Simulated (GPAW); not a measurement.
Runs of GPAW 26.7.0 on Al. It takes space group Fm-3m (No. 225, cubic). The conventional cell has a = 4.050 Å, b = 4.050 Å, c = 4.050 Å, α = 90.00°, β = 90.00°, γ = 90.00°. Al (site symmetry m-3m) has 12 Al at 2.86 Å as nearest neighbours. 

```tsv
task	level	cell	optimizer	fmax	max steps	target pressure	convergence	gap on the mesh (eV)	pressure (GPa)	V0 of scaled cells (Å³/atom)	B0 (GPa)
equation of state	PBEsol	as given	-	-	-	-	-	-	-	16.24	84
relaxation of cell and atoms	PBEsol	relaxed to 30 GPa	BFGS	0.02 eV/Å	60	30 GPa	density=1e-05 forces=0.0001	none	30.0	-	-
relaxation of cell and atoms	PBEsol	relaxed to 5 GPa	BFGS	0.02 eV/Å	60	5 GPa	density=1e-05 forces=0.0001	none	5.0	-	-
relaxation of cell and atoms	PBEsol	relaxed	BFGS	0.02 eV/Å	60	-	density=1e-05 forces=0.0001	none	0.0	-	-
equation of state	OLYP	as given	-	-	-	-	-	-	-	(a)	85
```

Alike in all rows: potentials or basis PAW data sets generated in the run's folder for this functional, pw; no spin polarisation; k mesh 11 × 11 × 11; cutoff (eV) 600; smearing fermi-dirac 0.05 eV.

Problem. Estimate the missing entries.

Solution. (a) 16.35.

Caveats: the real-space grid changes only in steps as the cell moves (some runs); the volume moved by over 15 % at a fixed basis, so the end points are rough (some runs).

A gap of «none» marks a metal or a gap under the smearing width.

Runs at the PBE level aren't shown here.

Wall time of the runs: PBEsol cell relaxation (3 runs), 20 to 24 s each on one thread of Intel Xeon Platinum 8375C (Ice Lake); OLYP equation of state, 28 s on one thread of Intel Xeon Platinum 8559C (Emerald Rapids); PBEsol equation of state, 30 s on one thread of Arm Neoverse V2. The times give a sense of scale, and aren't a controlled comparison. The hosts were shared with other jobs, which can slow a run.
